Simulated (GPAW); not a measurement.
# BAs (F-43m) in GPAW: a series of runs, part 2 of 2

GPAW 26.7.0. The steps go on from the part before.

### Step 4. Equation of state, BLYP+D3(BJ)

run.py reads:

```python
from ase.calculators.mixing import SumCalculator
from ase.eos import EquationOfState
from ase.io import Trajectory, read
from ase.units import GPa
from dftd3.ase import DFTD3
from gpaw import GPAW, PW, setup_paths

setup_paths.insert(0, '.')

atoms = read('POSCAR')

traj = Trajectory('eos.traj', 'w')
volumes, energies = [], []
for x in [0.94, 0.96, 0.98, 1.0, 1.02, 1.04, 1.06]:
    a = atoms.copy()
    a.set_cell(atoms.cell * x**(1 / 3), scale_atoms=True)
    calc = GPAW(mode=PW(800),
                xc='BLYP',
                kpts={'size': (8, 8, 8), 'gamma': True},
                occupations={'name': 'fermi-dirac', 'width': 0.05},
                nbands=11,
                convergence={'density': 1e-05, 'energy': 1e-05},
                maxiter=150,
                txt=f'eos-{x:.2f}.txt')
    a.calc = SumCalculator([calc, DFTD3(method='blyp', damping='d3bj')])
    energies.append(a.get_potential_energy())
    volumes.append(a.get_volume())
    p = -a.get_stress()[:3].mean() / GPa
    calc.write(f'eos-{x:.2f}.gpw')
    traj.write(a)
    print(f'{x:.2f} {volumes[-1]:10.4f} A^3 {energies[-1]:14.6f} eV {p:9.3f} GPa', flush=True)

v0, e0, B = EquationOfState(volumes, energies, eos='birchmurnaghan').fit()
print(f'V0 = {v0:.4f} A^3, E0 = {e0:.6f} eV, B0 = {B / GPa:.2f} GPa')
```

POSCAR reads:

```
BAs
1.0
    0.0000000000      2.3885000000      2.3885000000
    2.3885000000      0.0000000000      2.3885000000
    2.3885000000      2.3885000000      0.0000000000
As B
1 1
Direct
    0.7500000000      0.7500000000      0.7500000000
    0.0000000000      0.0000000000      0.0000000000
```

Potentials or basis: PAW data sets generated in the run's folder for this functional, pw.

Launch:

```console
gpaw-setup -f BLYP As B
OMP_NUM_THREADS=1 python run.py
```

The program printed:

```text
__  _  _
 | _ |_)|_||  |
 |__||  | ||/\| - 26.7.0

Input parameters:
  mode=PW(ecut=800.0),
  convergence={'density': 1e-05, 'energy': 1e-05},
  kpts=MonkhorstPack(size=(8, 8, 8), gamma=True),
  maxiter=150,
  nbands=11,
  occupations=Occupations(name='fermi-dirac', width=0.05),
  xc=XC(name='BLYP')

Diagonalizing LCAO Hamiltonian
Converting LCAO to pw mode

                  As

       B

Atoms  # Å, Bohr magnetons
|   | symbol |        x |        y |        z |    initial magnetic moments |
|---|--------|----------|----------|----------|-----------------------------|
| 0 |     As | 3.509612 | 3.509612 | 3.509612 | ( 0.0000,  0.0000,  0.0000) |
| 1 |      B | 0.000000 | 0.000000 | 0.000000 | ( 0.0000,  0.0000,  0.0000) |

Unit cell  # Å
| periodic |        x |        y |        z |  lengths |    angles |
|----------|----------|----------|----------|----------|-----------|
|      yes | 0.000000 | 2.339741 | 2.339741 | 3.308894 | 60.000000 |
|      yes | 2.339741 | 0.000000 | 2.339741 | 3.308894 | 60.000000 |
|      yes | 2.339741 | 2.339741 | 0.000000 | 3.308894 | 60.000000 |

Number of symmetries: 24
Symmetry operations  # r_c * U_cc + t_c -> r_c
|    | kind |            matrix            |
|----|------|------------------------------|
|  0 |  E   |  1, 0, 0,  0, 1, 0,  0, 0, 1 |
|  1 |  σ   |  1, 0, 0,  0, 0, 1,  0, 1, 0 |
|  2 |  σ   |  1, 0,-1,  0, 1,-1,  0, 0,-1 |
|  3 |  C3  |  1, 0,-1,  0, 0,-1,  0, 1,-1 |
|  4 |  C3  |  1,-1, 0,  0,-1, 1,  0,-1, 0 |
|  5 |  σ   |  1,-1, 0,  0,-1, 0,  0,-1, 1 |
|  6 |  σ   |  0, 1, 0,  1, 0, 0,  0, 0, 1 |
|  7 |  C3  |  0, 1, 0,  0, 0, 1,  1, 0, 0 |
|  8 |  C2  |  0, 1,-1,  1, 0,-1,  0, 0,-1 |
|  9 |  S4  |  0, 1,-1,  0, 0,-1,  1, 0,-1 |
| 10 |  C3  |  0, 0, 1,  1, 0, 0,  0, 1, 0 |
| 11 |  σ   |  0, 0, 1,  0, 1, 0,  1, 0, 0 |
| 12 |  S4  |  0, 0,-1,  1, 0,-1,  0, 1,-1 |
| 13 |  C3  |  0, 0,-1,  0, 1,-1,  1, 0,-1 |
| 14 |  S4  |  0,-1, 1,  1,-1, 0,  0,-1, 0 |
| 15 |  C2  |  0,-1, 1,  0,-1, 0,  1,-1, 0 |
| 16 |  C3  |  0,-1, 0,  1,-1, 0,  0,-1, 1 |
| 17 |  S4  |  0,-1, 0,  0,-1, 1,  1,-1, 0 |
| 18 |  S4  | -1, 1, 0, -1, 0, 1, -1, 0, 0 |
| 19 |  C3  | -1, 1, 0, -1, 0, 0, -1, 0, 1 |
| 20 |  C3  | -1, 0, 1, -1, 1, 0, -1, 0, 0 |
| 21 |  S4  | -1, 0, 1, -1, 0, 0, -1, 1, 0 |
| 22 |  σ   | -1, 0, 0, -1, 1, 0, -1, 0, 1 |
| 23 |  C2  | -1, 0, 0, -1, 0, 1, -1, 1, 0 |

BZ-sampling:
  Number of BZ points: 512
  Number of IBZ points: 29

  Monkhorst-Pack size: [8, 8, 8]
  Monkhorst-Pack shift: [0.0625, 0.0625, 0.0625]

K-points  # in reciprocal-cell coordinates
|     |                                coordinates |     weight |
|-----|--------------------------------------------|------------|
|   0 | (  0.00000000,   0.00000000,   0.00000000) | 0.00195312 |
|   1 | (  0.12500000,   0.12500000,   0.00000000) | 0.01171875 |
|   2 | (  0.12500000,   0.12500000,   0.12500000) | 0.01562500 |
|   3 | (  0.25000000,   0.12500000,   0.12500000) | 0.02343750 |
|   4 | (  0.25000000,   0.25000000,   0.00000000) | 0.01171875 |
|   5 | (  0.25000000,   0.25000000,   0.12500000) | 0.04687500 |
|   6 | (  0.25000000,   0.25000000,   0.25000000) | 0.01562500 |
|   7 | (  0.37500000,   0.25000000,  -0.37500000) | 0.04687500 |
|   8 | (  0.37500000,   0.25000000,   0.12500000) | 0.04687500 |
|   9 | (  0.37500000,   0.25000000,   0.25000000) | 0.04687500 |
| ... |                                            |            |
|  28 | (  0.50000000,   0.50000000,   0.50000000) | 0.00781250 |

Plane wave coefficients: 1363
Cutoff: 800.0 eV

Spin-components: 1 (collinear spins)
Bands:           11
Projectors:      10
Spin-degeneracy: 2
Datatype:        complex128

Density:
  Valence electrons: 8.0
  Components: 1
  Grid points: [24 24 24]
  Charge: 0.0  # |e|

Potential:
  Grid points: [24 24 24]

species:
  As:
    name:    Arsenic
    Z:       33.0
    valence: 5
    core:    28
    charge:  0.0  # [|e|]
    compensation charges:
      type: gauss
      rc: 0.33  # [Å]
      lmax: 2
    cutoffs:
      filter: 1.87  # [Å]
      core: 2.96  # [Å]
    projectors
    | kind |    occ | energy [eV] | rcut [Å] |
    |------|--------|-------------|----------|
    |   4s |  2.000 |     -14.406 |    1.058 |
    |   4p |  3.000 |      -5.067 |    1.058 |
    |    s |        |      12.806 |    1.058 |
    |    p |        |      22.145 |    1.058 |
    |    d |        |       0.000 |    1.058 |

    Using partial waves for As as LCAO basis

  B:
    name:    Boron
    Z:       5.0
    valence: 3
    core:    2
    charge:  0.0  # [|e|]
    compensation charges:
      type: gauss
      rc: 0.20  # [Å]
      lmax: 2
    cutoffs:
      filter: 1.14  # [Å]
      core: 1.38  # [Å]
    projectors
    | kind |    occ | energy [eV] | rcut [Å] |
    |------|--------|-------------|----------|
    |   2s |  2.000 |      -9.302 |    0.635 |
    |   2p |  1.000 |      -3.537 |    0.635 |
    |    s |        |      17.909 |    0.635 |
    |    p |        |      23.675 |    0.635 |
    |    d |        |       0.000 |    0.635 |

    Using partial waves for B as LCAO basis

Reference energy: -62184.874642  # eV

eigensolver:
  PPCG
  Converge bands: occupied
  niter=2

density mixing:
  MSR1-Mixer
  Pratt-step length: 0.05
  Maximum mixing coefficient: 0.75
  Old densities: 10
  SVD Regularization: 0.005
  Good broyden scale: 1.0
  Trust region scale: 1.0
  Backstep threshold: 4.0
  History deletion threshold: 6.0
  Fourier metric: weight=20.0, sigma=0.015

occupation numbers:
  Fermi-Dirac:
    width: 0.0500  # eV

poisson solver:
  ecut: 6400.0  # eV

xc functional:
  name: BLYP with 2 nearest neighbor stencil

convergence criteria:
[... 6 lines left out ...]
|iter     | |      energy | eigst |  dens |
|---------|-|-------------|-------|-------|
|iter:   1| |  -10.523197 | -0.13 |       |
|iter:   2| |  -10.373156 | -2.17 | -0.67 |
|iter:   3| |   -9.762880 | -1.56 | -0.71 |
|iter:   4| |   -9.758091 | -3.04 | -1.40 |
|iter:   5| |   -9.758847 | -3.92 | -1.85 |
|iter:   6| |   -9.758894 | -5.33 | -2.52 |
|iter:   7| |   -9.758895c| -7.07 | -3.75 |
|iter:   8| |   -9.758895c| -8.67c| -4.30 |
|iter:   9| |   -9.758895c| -9.43c| -5.43c|

Converged in 9 steps
Energy contributions relative to reference atoms: (reference = -62184.874642)

Energy contributions:
  Kinetic:          31.868925
  Coulomb:         -27.549099
  Zero:              0.008815
  External:          0.000000
  Xc:              -14.087536
  Entropy:          -0.000000
  Spinorbit:         0.000000
  ----------------------------
  Free energy:      -9.758895
  Extrapolated:     -9.758895

dipole moment: (-3.091877, -3.091877, -3.091877)  # |e|*Ang

Fermi level: 9.834
Eigenvalues  # (at kpt = [0.000, 0.000, 0.000])
| band index |      eig [eV] | occ [0-2] |
|------------|---------------|-----------|
|          0 |        -6.711 |     2.000 |
|          1 |         9.166 |     2.000 |
|          2 |         9.166 |     2.000 |
|          3 |         9.166 |     2.000 |
|          4 |        12.640 |     0.000 |
|          5 |        12.640 |     0.000 |
|          6 |        12.640 |     0.000 |
|          7 |        14.675 |     0.000 |
|          8 |        19.523 |     0.000 |
|          9 |        22.757 |     0.000 |
|         10 |        22.757 |     0.000 |

Gap: 1.371 eV
Transition (v -> c):
  (s=0, k=0, n=3, [0.00, 0.00, 0.00]) -> (s=0, k=12, n=4, [0.38, 0.38, 0.00])
Direct/indirect transitions are different
Direct gap: 3.474 eV
Transition at: (s=0, k=0, n=3, [0.00, 0.00, 0.00])

Stress tensor  # eV/Ang^3
|         x |         y |         z |
|-----------|-----------|-----------|
| -0.117401 | -0.000000 |  0.000000 |
| -0.000000 | -0.117401 |  0.000000 |
|  0.000000 |  0.000000 | -0.117401 |

# Writing to eos-0.94.gpw (mode='')
```

What came out:

```
Equilibrium volume                      : 13.61 Å³/atom
Bulk modulus                            : 135 GPa
Pressure derivative of the bulk modulus : 4.3
```

Energy against volume, from the lowest point:
```csv
volume (Å³/atom),energy (meV/atom)
12.809,21.90
13.081,9.13
13.354,2.01
13.626,0.00
13.899,2.55
14.171,9.23
14.444,19.59
```

### Step 5. Equation of state, PBE

run.py, as its differences from that of step 4:

```diff
@@ -1,6 +1,5 @@
-from ase.calculators.mixing import SumCalculator
 from ase.eos import EquationOfState
-from ase.io import Trajectory, read
+from ase.io import Trajectory
+from ase.spacegroup import crystal
 from ase.units import GPa
-from dftd3.ase import DFTD3
 from gpaw import GPAW, PW, setup_paths
@@ -9,3 +8,10 @@
 
-atoms = read('POSCAR')
+# As 4c
+# B 4a
+atoms = crystal(['As', 'B'],
+                basis=[[0.25, 0.25, 0.25],
+                       [0.0, 0.0, 0.0]],
+                spacegroup=216, setting=1,  # F-43m
+                cellpar=[4.777, 4.777, 4.777, 90.0, 90.0, 90.0],
+                primitive_cell=True)
 
@@ -17,3 +23,3 @@
     calc = GPAW(mode=PW(800),
-                xc='BLYP',
+                xc='PBE',
                 kpts={'size': (8, 8, 8), 'gamma': True},
@@ -24,4 +30,4 @@
                 txt=f'eos-{x:.2f}.txt')
-    a.calc = SumCalculator([calc, DFTD3(method='blyp', damping='d3bj')])
-    energies.append(a.get_potential_energy())
+    a.calc = calc
+    energies.append(a.get_potential_energy(force_consistent=True))
     volumes.append(a.get_volume())
```

Launch:

```console
gpaw-setup -f PBE As B
OMP_NUM_THREADS=1 python run.py
```

Results (log left out):

```
Equilibrium volume                      : 13.96 Å³/atom
Bulk modulus                            : 132 GPa
Pressure derivative of the bulk modulus : 4.1
```

Energy against volume, from the lowest point:
```tsv
volume (Å³/atom)	energy (meV/atom)
12.809	45.50
13.081	25.55
13.354	11.70
13.626	3.37
13.899	0.00
14.171	1.14
14.444	6.35
```

PBE usually gives volumes a little too large and moduli too small.

### Step 6. Equation of state, RPBE+D4

run.py, as its differences from that of step 5:

```diff
@@ -1 +1,2 @@
+from ase.calculators.mixing import SumCalculator
 from ase.eos import EquationOfState
@@ -4,5 +5,4 @@
 from ase.units import GPa
-from gpaw import GPAW, PW, setup_paths
-
-setup_paths.insert(0, '.')
+from dftd4.ase import DFTD4
+from gpaw import GPAW, PW
 
@@ -23,3 +23,3 @@
     calc = GPAW(mode=PW(800),
-                xc='PBE',
+                xc='RPBE',
                 kpts={'size': (8, 8, 8), 'gamma': True},
@@ -30,4 +30,4 @@
                 txt=f'eos-{x:.2f}.txt')
-    a.calc = calc
-    energies.append(a.get_potential_energy(force_consistent=True))
+    a.calc = SumCalculator([calc, DFTD4(method='rpbe')])
+    energies.append(a.get_potential_energy())
     volumes.append(a.get_volume())
```

Potentials or basis: the program's PAW data sets (release 1.2.1) made for this functional, pw.

Launch:

```console
OMP_NUM_THREADS=1 python run.py
```

Results (log left out):

| Item | Value |
| --- | --- |
| Equilibrium volume | 13.23 Å³/atom |
| Bulk modulus | 146 GPa |
| Pressure derivative of the bulk modulus | 4.5 |

Energy against volume, from the lowest point:
```csv
volume (Å³/atom),energy (meV/atom)
12.809,5.90
13.081,0.23
13.354,0.00
13.626,4.65
13.899,13.66
14.171,26.57
14.444,42.94
```

### Step 7. Overview

| task | level | potentials or basis | spin | band path | band points | spin axis theta (degrees) | spin axis phi (degrees) | V0 of scaled cells (Å³/atom) | B0 (GPa) |
| --- | --- | --- | --- | --- | --- | --- | --- | --- | --- |
| equation of state | r4SCAN | GPAW PAW data sets (gpaw-data 1.2.1), pw | off | - | - | - | - | - | - |
| band structure | optPBE-vdW | GPAW PAW data sets (gpaw-data 1.2.1), pw | SOC, no magnetisation | GXWKGLUWLK,UX | 100 | 0 | 0 | - | - |
| equation of state | BLYP+D3(BJ) | PAW data sets generated in the run's folder for this functional, pw | off | - | - | - | - | 13.61 | 135 |
| equation of state | PBE | PAW data sets generated in the run's folder for this functional, pw | off | - | - | - | - | 13.96 | 132 |
| equation of state | RPBE+D4 | the program's PAW data sets (release 1.2.1) made for this functional, pw | off | - | - | - | - | 13.23 | 146 |

Alike in all rows: cell as given; k mesh 8 × 8 × 8; cutoff (eV) 800; smearing fermi-dirac 0.05 eV.

Caveats: the PAW data sets were made with another functional, which shifts forces and pressure a little (some runs); spin-orbit coupling was added after a scalar SCF, so levels and gaps hold it while energy, forces, pressure and moments don't (some runs); this program's spin-orbit splittings come out too wide for heavy elements (some runs).

Total energies depend on the potentials used, so only differences within one code and one set of settings carry meaning.

### Step 8. Comparison with measurements

Step 4. Against the measured bulk modulus of BAs, 148 GPa (quoted in “Basic Physical Properties of Cubic Boron Arsenide”, 2019, arxiv:1911.11281), the calculated 135 GPa is off by -8.6 %. The fit is for a static lattice scaled at fixed shape and fixed fractional positions.

Step 5. A measured bulk modulus of BAs is 148 GPa (quoted in “Basic Physical Properties of Cubic Boron Arsenide”, 2019, arxiv:1911.11281); the calculated 132 GPa misses it by -10.6 %. The fit is for a static lattice scaled at fixed shape and fixed fractional positions.

Step 6. Measured bulk modulus of BAs: 148 GPa (quoted in “Basic Physical Properties of Cubic Boron Arsenide”, 2019, arxiv:1911.11281). This calculation gives 146 GPa (-1.1 %). The fit is for a static lattice scaled at fixed shape and fixed fractional positions.
